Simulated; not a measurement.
# SrPb3: energies, forces and stress near the listed structure

A set of self-consistent runs on SrPb3 under swapped elements, distortions that keep the symmetry, other functionals, to map its energy surface near the listed cell.

Program: an electronic-structure code. Level of theory: DFT PBE, scalar-relativistic, plane waves, PAW. These are calculated values, not measurements.

1 further run of the same task is left out (it didn't finish).

### Step 1. The structure to begin with

It takes space group Pm-3m (No. 221, cubic). The conventional cell has a = 5.005 Å, b = 5.005 Å, c = 5.005 Å, α = 90.00°, β = 90.00°, γ = 90.00°. Around Sr (site symmetry m-3m) lie 12 Pb at 3.54 Å. Pb (site symmetry 4/mmm) is surrounded by 4 Sr at 3.54 Å and 8 Pb at 3.54 Å.

Coordinates:

```
Sr Pb
1.0
     5.00482    0.00000    0.00000
     0.00000    5.00482    0.00000
     0.00000    0.00000    5.00482
Sr Pb
1 3
Direct
  0.00000 0.00000 0.00000
  0.00000 0.50000 0.50000
  0.50000 0.00000 0.50000
  0.50000 0.50000 0.00000
```

The structure comes from the Materials Project (structure only).

### Step 2. Functional and cell changed: r2SCAN

What differs from the listed cell: strain xx, yy, zz, yz, xz, xy = +3.2, +3.2, +3.2, +0.0, +0.0, +0.0 %.

Input file input.yaml:

```yaml
crystal:
  lattice:
    - [5.1638755148, 0.0, 0.0]
    - [0.0, 5.1638755148, 0.0]
    - [0.0, 0.0, 5.1638755148]
  atoms:
    - { symbol: Sr, position: [0.0, 0.0, 0.0] }
    - { symbol: Pb, position: [0.0, 0.5, 0.5] }
    - { symbol: Pb, position: [0.5, 0.0, 0.5] }
    - { symbol: Pb, position: [0.5, 0.5, 0.0] }
basis:
  ecutwfc: 500
kpoints:
  mp_grid: { grid: [8, 8, 8] }
hamiltonian:
  xc: r2scan
scf:
  occupations: { method: gaussian, width: 0.1 }
output:
  forces: true
  stress: true
  eigenvalues: true
  write_density: true
  write_potential: true
  elf: true
  volumetric_format: npy
```

Run with:

```console
$ dft run input.yaml --threads 1 --pin off --max-ram 1331MiB --backend cpu --events-out ev --progress --plain --runs-dir out
```

The log of the run, cut to the lines that bear on the results:

```text
Warning: RAYON_NUM_THREADS=1 ignored (pool sized by the plan → 1); use --threads N
[...]
Pseudopotentials: kind: paw
Pseudopotential: Sr, paw, valence charge 10, recommended cutoff 500 eV (meta_gga), Sr.paw
Pseudopotential: Pb, paw, valence charge 14, recommended cutoff 500 eV (meta_gga), Pb.paw
Functional definition: r2SCAN
[...]
Crystal: 4 atoms, lattice volume = 137.698 Å³
Basis set: ecut = 500 eV, 3431 PW (Γ), exchange–correlation on 160×160×160 points (64 copies of the dense FFT grid, shifted against one another)
Bands: 32, of which v1, the nominal top of the filled ones, is band 26 counted from 1 (25 counted from 0)
Symmetry: 48 space group operations
Space group: Pm-3m (ITA 221), of the structure as read, at distance tolerance 5.2e-5 Å
k-points: 35 of 512
[...]
SCF iter   1: F=—  HF=-39319.300492 eV  |F-HF|=—  |Δ(HF+E_count)|=         —  Δρ=6.40e-3  dr2=6.12e-2  dr2_τ=7.20e-3  ethr=1.77e-3  ⟨swp⟩=10.3  Hψ=6575  notcnv=0
[...]
SCF iter   7: F=-39319.334604 eV  HF=-39319.334604 eV  |F-HF|=1.03e-8  |Δ(HF+E_count)|=   6.54e-7  Δρ=4.76e-6  dr2=5.36e-8  dr2_τ=2.99e-9  ethr=1.92e-10  ⟨swp⟩=16.9  Hψ=10028  notcnv=0
[...]
SCF converged after 7 iterations
Free energy (F): -39319.334604 eV
[...]
E sigma→0 (E₀):  -39319.331432 eV
Entropy (-TS):   -0.006345 eV (-1.586 meV/atom)
Fermi energy:    9.025074 eV
[...]
--- Forces (eV/Å), atoms counted from 1 ---
  atom   1  Sr    -0.00000000     0.00000000     0.00000000
  atom   2  Pb     0.00000000     0.00000000     0.00000000
  atom   3  Pb     0.00000000    -0.00000000    -0.00000000
  atom   4  Pb     0.00000000    -0.00000000    -0.00000000
[...]
--- Stress (GPa, compression-positive) ---
       -2.948924      -0.000000       0.000000
       -0.000000      -2.948924       0.000000
       -0.000000       0.000000      -2.948924
  P = ⅓ Tr σ = -2.9489 GPa (-29.489 kbar)
--- Band table (eV; the first three rows and the last of 35) ---
[...]
```

Run time: 57 s. Hardware: 1 thread of Arm Neoverse N1, shared host; peak memory 0.7 GiB.

Density in a lattice plane of the grid's cell (edges 5.16 and 5.16 Å, at 0.000 of the third edge), which holds Sr and Pb.

Ten even steps from '0' (0.04 e/Å³) to '9' (10.43 e/Å³):
```
122100000000000000000122
221100000000000000000112
110000000000000000000001
000000000000000000000000
000000000000000000000000
000000000000000000000000
000000000011111000000000
000000000123432100000000
000000000246764200000000
000000001258985210000000
000000000246764200000000
000000000123432100000000
000000000011111000000000
000000000000000000000000
000000000000000000000000
000000000000000000000000
110000000000000000000001
221100000000000000000112
122100000000000000000122
012210000000000000001221
```
Columns run along the first of these edges and rows up along the second, over one cell in 24 and 20 even steps from the bottom left corner. Atoms in the plane (fractional): Sr at (0.00, 0.00), Pb at (0.50, 0.50).

ELF in the same plane.

Values, 12 rows by 12 columns:
```
0.61 0.83 0.75 0.12 0.07 0.17 0.20 0.17 0.07 0.12 0.75 0.83
0.82 0.75 0.31 0.06 0.20 0.33 0.35 0.33 0.20 0.06 0.31 0.75
0.22 0.12 0.06 0.21 0.40 0.41 0.39 0.41 0.40 0.21 0.06 0.12
0.04 0.07 0.20 0.40 0.40 0.40 0.38 0.40 0.40 0.40 0.20 0.07
0.12 0.17 0.33 0.41 0.40 0.22 0.07 0.22 0.40 0.41 0.33 0.17
0.15 0.20 0.35 0.39 0.38 0.07 0.00 0.07 0.38 0.39 0.35 0.20
0.12 0.17 0.33 0.41 0.40 0.22 0.07 0.22 0.40 0.41 0.33 0.17
0.04 0.07 0.20 0.40 0.40 0.40 0.38 0.40 0.40 0.40 0.20 0.07
0.22 0.12 0.06 0.21 0.40 0.41 0.39 0.41 0.40 0.21 0.06 0.12
0.82 0.75 0.31 0.06 0.20 0.33 0.35 0.33 0.20 0.06 0.31 0.75
0.61 0.83 0.75 0.12 0.07 0.17 0.20 0.17 0.07 0.12 0.75 0.83
0.00 0.61 0.82 0.22 0.04 0.12 0.15 0.12 0.04 0.22 0.82 0.61
```
Columns run along the first of these edges and rows up along the second, over one cell in 12 and 12 even steps from the bottom left corner. Atoms in the plane (fractional): Sr at (0.00, 0.00), Pb at (0.50, 0.50).

Both are smooth fields of the valence electrons: close to the nuclei they are not physical.

### Step 3. Variant: ecutrho_ratio 6, pseudopotentials.kind nc, pseudopotentials.accuracy standard, eigensolver.kind davidson, ecutwfc left out

Edit input.yaml of step 2 so:

```diff
@@ -11,3 +11,3 @@
 basis:
-  ecutwfc: 500
+  ecutrho_ratio: 6
 kpoints:
@@ -16,11 +16,9 @@
   xc: r2scan
+  pseudopotentials: { kind: nc, accuracy: standard }
 scf:
   occupations: { method: gaussian, width: 0.1 }
+  eigensolver: { kind: davidson }
 output:
   forces: true
+  eigenvalues: true
   stress: true
-  eigenvalues: true
-  write_density: true
-  write_potential: true
-  elf: true
-  volumetric_format: npy
```

Run with:

```console
$ dft run input.yaml --threads 1 --pin off --max-ram 1331MiB --backend cpu --events-out ev --progress --plain --runs-dir out
```

The log of the run, cut to the lines that bear on the results:

```text
Warning: hamiltonian.xc reads the kinetic-energy density τ on the library's norm-conserving files, and those of Sr, Pb were made for PBE. This build holds files of Sr, Pb that were made for r²SCAN, which a deck under this functional can read where it names no table [...]
Warning: RAYON_NUM_THREADS=1 ignored (pool sized by the plan → 1); use --threads N
[...]
Pseudopotentials: kind: nc
Pseudopotential: Sr, nc, valence charge 10, recommended cutoff 925.187132 eV (normal), Sr.nc.paw (PseudoDojo's, or run here from an input of PseudoDojo's; its table is named by hamiltonian.pseudopotentials.accuracy)
Pseudopotential: Pb, nc, valence charge 14, recommended cutoff 850 eV (normal), Pb.nc.paw (PseudoDojo's, or run here from an input of PseudoDojo's; its table is named by hamiltonian.pseudopotentials.accuracy)
Functional definition: r2SCAN
[...]
Crystal: 4 atoms, lattice volume = 137.698 Å³
Basis set: ecut = 925.187132 eV, 8829 PW (Γ), exchange–correlation on 256×256×256 points (64 copies of the dense FFT grid, shifted against one another)
[...]
SCF iter   9: F=-6754.851362 eV  HF=-6754.851362 eV  |F-HF|=1.79e-8  |Δ(HF+E_count)|=   1.80e-7  Δρ=2.97e-6  dr2=1.95e-8  dr2_τ=3.09e-9  ethr=4.42e-10  ⟨swp⟩=4.6  Hψ=2790  notcnv=0  defer=4
the search or the solves at the SCF's close seem to have found levels that the self-consistency loop had missed (the run counts 9). By its estimate they hold under 1e-12 electrons; where the run keeps them, the occupations were computed again with them
[...]
SCF converged after 9 iterations
Free energy (F): -6754.851362 eV
[...]
E sigma→0 (E₀):  -6754.848263 eV
Entropy (-TS):   -0.006199 eV (-1.550 meV/atom)
Fermi energy:    9.217384 eV
[...]
--- Forces (eV/Å), atoms counted from 1 ---
  atom   1  Sr    -0.00000000     0.00000000     0.00000000
  atom   2  Pb     0.00000000    -0.00000000    -0.00000000
  atom   3  Pb     0.00000000    -0.00000000     0.00000000
  atom   4  Pb     0.00000000    -0.00000000     0.00000000
[...]
--- Stress (GPa, compression-positive) ---
       -3.484954       0.000000       0.000000
        0.000000      -3.484954       0.000000
       -0.000000       0.000000      -3.484954
  P = ⅓ Tr σ = -3.4850 GPa (-34.850 kbar)
--- Band table (eV; the first three rows and the last of 35) ---
[...]
```

It took 2.5 min on 1 thread of Arm Neoverse N1, shared host; peak memory 1.1 GiB.

| run | ending | energy change | pressure (GPa) | gap (eV) | force (eV/Å) | cycles | time |
| --- | --- | --- | --- | --- | --- | --- | --- |
| step 2 | converged | - | -2.9 | 0.00 | 0.00 | 7 | 57 s |
| variant | converged | not comparable | -3.5 | 0.00 | 0.00 | 9 | 2.5 min |

A change of potentials puts the total energy on another scale; the pressure goes from -2.9 to -3.5 GPa. The numerical grids and cutoff changed too.

### Step 4. One element swapped, cell strained: Sr → Ca, first probe

What differs from the listed cell: Ca takes all sites of Sr, and lengths are scaled by 0.982 as a first guess of the size; strain xx, yy, zz, yz, xz, xy = +0.3, +0.3, +0.3, +0.0, +0.0, +0.0 %.

Input file input.yaml:

```yaml
crystal:
  lattice:
    - [4.9277610936, 0.0, 0.0]
    - [0.0, 4.9277610936, 0.0]
    - [0.0, 0.0, 4.9277610936]
  atoms:
    - { symbol: Ca, position: [0.0, 0.0, 0.0] }
    - { symbol: Pb, position: [0.0, 0.5, 0.5] }
    - { symbol: Pb, position: [0.5, 0.0, 0.5] }
    - { symbol: Pb, position: [0.5, 0.5, 0.0] }
basis:
  ecutwfc: 420
kpoints:
  mp_grid: { grid: [4, 4, 4] }
hamiltonian:
  xc: pbe
scf:
  occupations: { method: gaussian, width: 0.1 }
output:
  forces: true
  stress: true
  eigenvalues: true
```

Run with:

```console
$ dft run input.yaml --threads 1 --pin off --max-ram 1331MiB --backend cpu --events-out ev --progress --plain --runs-dir out
```

The log of the run, cut to the lines that bear on the results:

```text
[...]
SCF converged after 6 iterations
Free energy (F): -37537.305461 eV
[...]
E sigma→0 (E₀):  -37537.297874 eV
Entropy (-TS):   -0.015175 eV (-3.794 meV/atom)
Fermi energy:    10.106398 eV
[...]
--- Forces (eV/Å), atoms counted from 1 ---
  atom   1  Ca    -0.00000000    -0.00000000    -0.00000000
  atom   2  Pb     0.00000000     0.00000000     0.00000000
  atom   3  Pb     0.00000000    -0.00000000     0.00000000
  atom   4  Pb     0.00000000     0.00000000    -0.00000000
[...]
--- Stress (GPa, compression-positive) ---
        1.486462       0.000000       0.000000
        0.000000       1.486462       0.000000
        0.000000       0.000000       1.486462
  P = ⅓ Tr σ = 1.4865 GPa (14.865 kbar)
--- Band table (eV; the first three rows and the last of 10) ---
[...]
```

It took 5.1 s on 1 thread of Arm Neoverse N1, shared host; peak memory 0.35 GiB.

### Step 5. Substitution of an element, cell strained: Sr → Ca

Edit input.yaml of step 4 so:

```diff
@@ -13,3 +13,3 @@
 kpoints:
-  mp_grid: { grid: [4, 4, 4] }
+  mp_grid: { grid: [8, 8, 8] }
 hamiltonian:
```

Run with:

```console
$ dft run input.yaml --threads 1 --pin off --max-ram 1331MiB --backend cpu --events-out ev --progress --plain --runs-dir out
```

The log of the run, cut to the lines that bear on the results:

```text
Warning: RAYON_NUM_THREADS=1 ignored (pool sized by the plan → 1); use --threads N
[...]
Pseudopotentials: kind: paw
Pseudopotential: Ca, paw, valence charge 10, recommended cutoff 420 eV (normal), Ca.paw
Pseudopotential: Pb, paw, valence charge 14, recommended cutoff 420 eV (normal), Pb.paw
Functional definition: PBE
[...]
Crystal: 4 atoms, lattice volume = 119.660 Å³
Basis set: ecut = 420 eV, 2325 PW (Γ), exchange–correlation on 72×72×72 points (8 copies of the dense FFT grid, shifted against one another)
Bands: 32, of which v1, the nominal top of the filled ones, is band 26 counted from 1 (25 counted from 0)
Symmetry: 48 space group operations
Space group: Pm-3m (ITA 221), of the structure as read, at distance tolerance 4.9e-5 Å
k-points: 35 of 512
[...]
SCF iter   1: F=—  HF=-37537.412258 eV  |F-HF|=—  |Δ(HF+E_count)|=         —  Δρ=1.42e-3  dr2=7.91e-3  ethr=1.77e-3  ⟨swp⟩=10.1  Hψ=6133  notcnv=0
[...]
SCF iter   6: F=-37537.411305 eV  HF=-37537.411305 eV  |F-HF|=5.47e-9  |Δ(HF+E_count)|=   4.33e-8  Δρ=3.43e-6  dr2=2.37e-8  ethr=1.92e-10  ⟨swp⟩=9.9  Hψ=5552  notcnv=0
[...]
SCF converged after 6 iterations
Free energy (F): -37537.411305 eV
[...]
E sigma→0 (E₀):  -37537.407658 eV
Entropy (-TS):   -0.007294 eV (-1.824 meV/atom)
Fermi energy:    10.272651 eV
[...]
--- Forces (eV/Å), atoms counted from 1 ---
  atom   1  Ca    -0.00000000     0.00000000     0.00000000
  atom   2  Pb     0.00000000     0.00000000     0.00000000
  atom   3  Pb     0.00000000    -0.00000000     0.00000000
  atom   4  Pb     0.00000000    -0.00000000     0.00000000
[...]
--- Stress (GPa, compression-positive) ---
        0.901045       0.000000       0.000000
        0.000000       0.901045       0.000000
       -0.000000       0.000000       0.901045
  P = ⅓ Tr σ = 0.9010 GPa (9.010 kbar)
--- Band table (eV; the first three rows and the last of 35) ---
[...]
```

Wall time 15 s (1 thread of Arm Neoverse N1, shared host); peak memory 0.4 GiB.

### Step 6. A change within the space group

What differs from the listed cell: strain xx, yy, zz, yz, xz, xy = +3.1, +3.1, +3.1, +0.0, +0.0, +0.0 %.

Input file input.yaml:

```yaml
crystal:
  lattice:
    - [5.1587205479, 0.0, 0.0]
    - [0.0, 5.1587205479, 0.0]
    - [0.0, 0.0, 5.1587205479]
  atoms:
    - { symbol: Sr, position: [0.0, 0.0, 0.0] }
    - { symbol: Pb, position: [0.0, 0.5, 0.5] }
    - { symbol: Pb, position: [0.5, 0.0, 0.5] }
    - { symbol: Pb, position: [0.5, 0.5, 0.0] }
basis:
  ecutwfc: 420
kpoints:
  mp_grid: { grid: [8, 8, 8] }
hamiltonian:
  xc: pbe
scf:
  occupations: { method: gaussian, width: 0.1 }
output:
  forces: true
  stress: true
  eigenvalues: true
  populations: true
```

Run with:

```console
$ dft run input.yaml --threads 1 --pin off --max-ram 1331MiB --backend cpu --events-out ev --progress --plain --runs-dir out
```

The log of the run, cut to the lines that bear on the results:

```text
Warning: RAYON_NUM_THREADS=1 ignored (pool sized by the plan → 1); use --threads N
[...]
Pseudopotentials: kind: paw
Pseudopotential: Sr, paw, valence charge 10, recommended cutoff 420 eV (normal), Sr.paw
Pseudopotential: Pb, paw, valence charge 14, recommended cutoff 420 eV (normal), Pb.paw
Functional definition: PBE
[...]
Crystal: 4 atoms, lattice volume = 137.286 Å³
Basis set: ecut = 420 eV, 2721 PW (Γ), exchange–correlation on 72×72×72 points (8 copies of the dense FFT grid, shifted against one another)
Bands: 32, of which v1, the nominal top of the filled ones, is band 26 counted from 1 (25 counted from 0)
Symmetry: 48 space group operations
Space group: Pm-3m (ITA 221), of the structure as read, at distance tolerance 5.2e-5 Å
k-points: 35 of 512
[...]
SCF iter   1: F=—  HF=-39264.840055 eV  |F-HF|=—  |Δ(HF+E_count)|=         —  Δρ=9.41e-4  dr2=2.35e-3  ethr=1.77e-3  ⟨swp⟩=9.7  Hψ=6543  notcnv=0
[...]
SCF converged after 6 iterations
Free energy (F): -39264.841023 eV
[...]
E sigma→0 (E₀):  -39264.837550 eV
Entropy (-TS):   -0.006946 eV (-1.737 meV/atom)
Fermi energy:    9.125377 eV
[...]
--- Forces (eV/Å), atoms counted from 1 ---
  atom   1  Sr    -0.00000000     0.00000000     0.00000000
  atom   2  Pb     0.00000000    -0.00000000     0.00000000
  atom   3  Pb     0.00000000    -0.00000000     0.00000000
  atom   4  Pb     0.00000000    -0.00000000    -0.00000000
[...]
--- Stress (GPa, compression-positive) ---
       -1.895218      -0.000000       0.000000
       -0.000000      -1.895218       0.000000
        0.000000       0.000000      -1.895218
  P = ⅓ Tr σ = -1.8952 GPa (-18.952 kbar)
--- Band table (eV; the first three rows and the last of 35) ---
[...]
--- Löwdin populations: 4 sites ---
  site symbol       q [e]
     0     Sr      8.3771
     1     Pb     14.4296
     2     Pb     14.4296
     3     Pb     14.4296
  spilling = 0.006423 (of n_electrons = 52.000000)
```

It took 20 s on 1 thread of Arm Neoverse N1, shared host; peak memory 0.41 GiB.

By site:

| atom | Löwdin electrons |
| --- | --- |
| Sr1 | 8.38 |
| Pb2 | 14.43 |
| Pb3 | 14.43 |
| Pb4 | 14.43 |

The Löwdin counts miss 0.33 of the 52 electrons, which the atomic orbitals do not span, so they are no charges.

### Step 7. The same system, input altered

Edit input.yaml of step 6 so:

```diff
@@ -6,3 +6,3 @@
   atoms:
-    - { symbol: Sr, position: [0.0, 0.0, 0.0] }
+    - { symbol: Sr, position: [0.0, 0.0, 0.0], spin: 2.0 }
     - { symbol: Pb, position: [0.0, 0.5, 0.5] }
@@ -18,6 +18,6 @@
   occupations: { method: gaussian, width: 0.1 }
+  max_iter: 80
 output:
   forces: true
+  eigenvalues: true
   stress: true
-  eigenvalues: true
-  populations: true
```

Run with:

```console
$ dft run input.yaml --threads 1 --pin off --max-ram 1331MiB --backend cpu --events-out ev --progress --plain --runs-dir out
```

The log of the run:

```text
Error: inconsistent input (magnetization.spin_polarized): false but per-atom `spin:`, `per_species`, `initial_magnetization`, `magnetic_field`, or `spin_locking` is set
```

It took 0.02 s on 1 thread of Arm Neoverse N1, shared host; peak memory 0.06 GiB.

### Step 8. Diagnosis

The program refused the input before any cycle. It says: «inconsistent input (magnetization.spin_polarized): false but per-atom `spin:`, `per_species`, `initial_magnetization`, `magnetic_field`, or `spin_locking` is set»

Moments need two spin channels, and the input asks for one.

Fix: make the spin settings agree.

[end of part 1 of 2]
